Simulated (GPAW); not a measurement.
# WC (Qusongite) (P-6m2) in GPAW: settings compared, part 2 of 2

GPAW 26.7.0.

## 4. Relaxation of cell and atoms, PBEsol

Contents of run.py:

```python
from ase import Atoms
from ase.filters import FrechetCellFilter
from ase.io import write
from ase.optimize import BFGS
from gpaw import GPAW, PW, setup_paths

setup_paths.insert(0, '.')

atoms = Atoms(['W', 'C'],
              cell=[[2.9065, 0.0, 0.0],
                    [-1.45325, 2.5171028361, 0.0],
                    [0.0, 0.0, 2.8366]],
              scaled_positions=[[0.0, 0.0, 0.0],
                                [0.6666666667, 0.3333333333, 0.5]],
              pbc=True)

calc = GPAW(mode=PW(800),
            xc='PBEsol',
            kpts={'size': (8, 8, 7), 'gamma': True},
            occupations={'name': 'fermi-dirac', 'width': 0.05},
            nbands=19,
            convergence={'density': 1e-05, 'forces': 0.0001},
            maxiter=150,
            txt='gpaw.txt')
atoms.calc = calc
opt = BFGS(FrechetCellFilter(atoms), trajectory='relax.traj', logfile='-')
done = opt.run(fmax=0.02, steps=60)
calc.write('gs.gpw')
write('result.traj', atoms)
print('Converged:', done)
print('Cell:', atoms.cell.cellpar().round(4))
print('Volume:', round(atoms.get_volume(), 4))
print(atoms.get_scaled_positions().round(5))
```

Potentials or basis: PAW data sets generated in the run's folder for this functional, pw.

Command:

```bash
$ gpaw-setup -f PBEsol C W
$ OMP_NUM_THREADS=1 python run.py
```

gpaw.txt:

```text
__  _  _
 | _ |_)|_||  |
 |__||  | ||/\| - 26.7.0

Input parameters:
  mode=PW(ecut=800.0),
  convergence={'density': 1e-05, 'forces': 0.0001},
  kpts=MonkhorstPack(size=(8, 8, 7), gamma=True),
  maxiter=150,
  nbands=19,
  occupations=Occupations(name='fermi-dirac', width=0.05),
  xc=XC(name='PBEsol')

Diagonalizing LCAO Hamiltonian
Converting LCAO to pw mode

           C

       W

Atoms  # Å, Bohr magnetons
|   | symbol |        x |        y |        z |    initial magnetic moments |
|---|--------|----------|----------|----------|-----------------------------|
| 0 |      W | 0.000000 | 0.000000 | 0.000000 | ( 0.0000,  0.0000,  0.0000) |
| 1 |      C | 1.453250 | 0.839034 | 1.418300 | ( 0.0000,  0.0000,  0.0000) |

Unit cell  # Å
| periodic |         x |        y |        z |  lengths |     angles |
|----------|-----------|----------|----------|----------|------------|
|      yes |  2.906500 | 0.000000 | 0.000000 | 2.906500 |  90.000000 |
|      yes | -1.453250 | 2.517103 | 0.000000 | 2.906500 |  90.000000 |
|      yes |  0.000000 | 0.000000 | 2.836600 | 2.836600 | 120.000000 |

Number of symmetries: 12
Symmetry operations  # r_c * U_cc + t_c -> r_c
|    | kind |            matrix            |
|----|------|------------------------------|
|  0 |  σ   |  1, 1, 0,  0,-1, 0,  0, 0, 1 |
|  1 |  C2  |  1, 1, 0,  0,-1, 0,  0, 0,-1 |
|  2 |  E   |  1, 0, 0,  0, 1, 0,  0, 0, 1 |
|  3 |  σ   |  1, 0, 0,  0, 1, 0,  0, 0,-1 |
|  4 |  C3  |  0, 1, 0, -1,-1, 0,  0, 0, 1 |
|  5 |  S3  |  0, 1, 0, -1,-1, 0,  0, 0,-1 |
|  6 |  σ   |  0,-1, 0, -1, 0, 0,  0, 0, 1 |
|  7 |  C2  |  0,-1, 0, -1, 0, 0,  0, 0,-1 |
|  8 |  σ   | -1, 0, 0,  1, 1, 0,  0, 0, 1 |
[... 137 lines left out ...]
SCF iterations
|iter     | |      energy | eigst |  dens |force |
|---------|-|-------------|-------|-------|------|
|iter:   1| |  -24.023078 | -0.12 |       |      |
|iter:   2| |  -23.568090 | -2.68 | -0.94 |      |
|iter:   3| |  -22.552207 | -1.72 | -1.00 |      |
|iter:   4| |  -22.556261 | -3.61 | -1.71 |      |
|iter:   5| |  -22.561128c| -3.72 | -1.95 |      |
|iter:   6| |  -22.561103c| -5.61 | -3.05 |      |
|iter:   7| |  -22.561109c| -6.92 | -3.63 |      |
|iter:   8| |  -22.561109c| -8.48c| -4.33 |      |
|iter:   9| |  -22.561109c| -8.44c| -5.00 |      |
|iter:  10| |  -22.561109c| -9.45c| -5.94c|      |
|iter:  11| |  -22.561109c|-10.41c| -6.71c|-16.18c|

Converged in 11 steps
Energy contributions relative to reference atoms: (reference = -439665.733139)

Energy contributions:
  Kinetic:          14.338349
[... 245 lines left out ...]
  Free energy:     -22.564084
  Extrapolated:    -22.563170
[... 27 lines left out ...]
No gap
No difference between direct/indirect transitions

Stress tensor  # eV/Ang^3
|         x |         y |        z |
|-----------|-----------|----------|
|  0.009478 | -0.000000 | 0.000000 |
| -0.000000 |  0.009478 | 0.000000 |
|  0.000000 |  0.000000 | 0.014418 |

Forces  # eV/Ang
|        x |        y |       z |
|----------|----------|---------|
| -0.00000 | -0.00000 | 0.00000 |  # W    0
|  0.00000 |  0.00000 | 0.00000 |  # C    1

Interpolating wave functions to new cell

           C

       W

Atoms  # Å, Bohr magnetons
|   | symbol |         x |         y |        z |    initial magnetic moments |
|---|--------|-----------|-----------|----------|-----------------------------|
| 0 |      W | -0.000000 | -0.000000 | 0.000000 | ( 0.0000,  0.0000,  0.0000) |
| 1 |      C |  1.449111 |  0.836645 | 1.412203 | ( 0.0000,  0.0000,  0.0000) |

Unit cell  # Å
| periodic |         x |        y |         z |  lengths |     angles |
|----------|-----------|----------|-----------|----------|------------|
|      yes |  2.898222 | 0.000000 |  0.000000 | 2.898222 |  90.000000 |
|      yes | -1.449111 | 2.509934 | -0.000000 | 2.898222 |  90.000000 |
|      yes | -0.000000 | 0.000000 |  2.824406 | 2.824406 | 120.000000 |

Number of symmetries: 12
Symmetry operations  # r_c * U_cc + t_c -> r_c
|    | kind |            matrix            |
|----|------|------------------------------|
|  0 |  σ   |  1, 1, 0,  0,-1, 0,  0, 0, 1 |
|  1 |  C2  |  1, 1, 0,  0,-1, 0,  0, 0,-1 |
|  2 |  E   |  1, 0, 0,  0, 1, 0,  0, 0, 1 |
|  3 |  σ   |  1, 0, 0,  0, 1, 0,  0, 0,-1 |
|  4 |  C3  |  0, 1, 0, -1,-1, 0,  0, 0, 1 |
|  5 |  S3  |  0, 1, 0, -1,-1, 0,  0, 0,-1 |
|  6 |  σ   |  0,-1, 0, -1, 0, 0,  0, 0, 1 |
|  7 |  C2  |  0,-1, 0, -1, 0, 0,  0, 0,-1 |
|  8 |  σ   | -1, 0, 0,  1, 1, 0,  0, 0, 1 |
[... 137 lines left out ...]
SCF iterations
|iter     | |      energy | eigst |  dens |force |
|---------|-|-------------|-------|-------|------|
|iter:   1| |  -22.563985 | -2.79 |       |      |
|iter:   2| |  -22.563893 | -5.87 | -2.75 |      |
|iter:   3| |  -22.563549c| -4.94 | -2.79 |      |
|iter:   4| |  -22.563548c| -6.09 | -3.48 |      |
|iter:   5| |  -22.563550c| -7.43c| -4.06 |      |
|iter:   6| |  -22.563551c| -8.36c| -4.52 |      |
|iter:   7| |  -22.563551c| -8.65c| -5.21c|      |
|iter:   8| |  -22.563551c| -9.44c| -5.77c|-16.53c|

Converged in 8 steps
Energy contributions relative to reference atoms: (reference = -439665.733139)

Energy contributions:
  Kinetic:          16.712458
  Coulomb:         -18.221536
  Zero:              0.017975
  External:          0.000000
  Xc:              -21.071531
  Entropy:          -0.001835
  Spinorbit:         0.000000
  ----------------------------
  Free energy:     -22.564469
  Extrapolated:    -22.563551
[... 27 lines left out ...]
No gap
No difference between direct/indirect transitions

Stress tensor  # eV/Ang^3
|         x |         y |         z |
|-----------|-----------|-----------|
| -0.000194 | -0.000000 |  0.000000 |
| -0.000000 | -0.000194 |  0.000000 |
|  0.000000 |  0.000000 | -0.000053 |

Forces  # eV/Ang
|        x |        y |       z |
|----------|----------|---------|
|  0.00000 | -0.00000 | 0.00000 |  # W    0
| -0.00000 |  0.00000 | 0.00000 |  # C    1

# Writing to gs.gpw (mode='')
```

Results:

```
Free energy                            : -22.5645 eV
Relaxed volume                         : 10.27 Å³/atom
Relaxed cell                           : a = 2.898 Å, b = 2.898 Å, c = 2.824 Å, α = 90.00°, β = 90.00°, γ = 120.00°
Space group after relaxing (to 0.05 Å) : P-6m2 (No. 187)
Energy gained by relaxing              : 1.2 meV/atom
Ionic steps                            : 3
Pressure after relaxing                : 0.0 GPa
Band gap on the k mesh                 : none (metal or under the smearing width)
```

The path:
```
step  energy change (eV)  largest force (eV/Å)  pressure (GPa)  volume (Å³)
   1              0.0000                0.0000           -4.08        20.75
   2             -0.0021                0.0000           -1.78        20.64
   3             -0.0024                0.0000            0.02        20.55
```

Final structure:
```cif
data_structure
_symmetry_space_group_name_H-M 'P 1'
_symmetry_Int_Tables_number 1
_cell_length_a 2.8982
_cell_length_b 2.8982
_cell_length_c 2.8244
_cell_angle_alpha 90.000
_cell_angle_beta 90.000
_cell_angle_gamma 120.000
_cell_volume 20.55
loop_
_atom_site_label
_atom_site_type_symbol
_atom_site_fract_x
_atom_site_fract_y
_atom_site_fract_z
_atom_site_occupancy
W1 W 0.00000 0.00000 0.00000 1
C1 C 0.66667 0.33333 0.50000 1
```

Levels at points of the mesh, in eV from the Fermi level:
```tsv
k point	band 5	band 6	band 7	band 8	band 9	band 10	band 11	band 12	band 13	band 14
(0.00, 0.00, 0.00)	-14.63	-4.52	-3.53	-3.53	-0.03	3.11	3.11	5.56	5.56	6.33
(0.50, 0.50, 0.00)	-11.24	-7.23	-3.79	-3.78	-0.61	2.21	4.44	4.80	6.79	9.65
```

Caveat: the real-space grid changes only in steps as the cell moves. The run has no spin-orbit coupling, so splittings on W are missing.
